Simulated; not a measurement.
Input of a run:

File input.yaml:

```yaml
crystal:
  lattice:
    - [2.81470904, 0.0, 0.0]
    - [0.0, 2.81470904, 0.0]
    - [0.0, 0.0, 3.86576424]
  atoms:
    - { symbol: Pd, position: [0.5, 0.5, 0.5] }
    - { symbol: Ti, position: [0.0, 0.0, 0.0] }
hamiltonian:
  xc: blyp
  pseudopotentials: { kind: paw }
kpoints:
  mp_grid: { grid: [9, 9, 7] }
scf:
  occupations: { method: fermi_dirac, width: 0.05 }
output:
  forces: true
  stress: true
  eigenvalues: true
relax:
  f_tol: 0.01
  max_steps: 40
  cell: { stress_tol: 0.05 }
```

Potentials or basis: built-in PAW.

Launch:

```console
$ dft run input.yaml --threads 2 --pin off --max-ram 5632MiB --backend cpu --events-out ev --progress --plain --runs-dir out
```

Task: Estimate the space group after relaxing (to 0.05 Å).

Result: P4/mmm (No. 123).

Task: Predict the relaxed cell.

Result: a = 2.893 Å, b = 2.893 Å, c = 3.895 Å, α = 90.00°, β = 90.00°, γ = 90.00°.

Task: Predict the relaxed volume.

Result: 16.31 Å³/atom.

Task: What does it give for the band gap on the k mesh?

Result: None (metal or under the smearing width).

Step by step:
```tsv
step	energy change (eV)	largest force (eV/Å)	volume (Å³)
1	0.0000	0.0000	30.63
2	-0.0312	0.0000	34.07
3	-0.0580	0.0000	32.76
4	-0.0584	0.0000	32.62
5	-0.0584	0.0000	32.61
6	-0.0591	0.0000	32.61
```

Caveat: the plane-wave basis is chosen anew once the cell has moved, so the energies of steps on either side of that aren't comparable; the PAW data sets come from PBE, with cores solved anew for the run's functional, which leaves a small shift of forces and pressure.

Time and hardware: the BLYP cell relaxation behind this (2 atoms in its input) took 6 s of wall time on 2 threads of Intel Xeon 6975P-C (Granite Rapids), with a peak memory of 0.37 GiB. The host was shared, so the time is rough. The program was a development build.
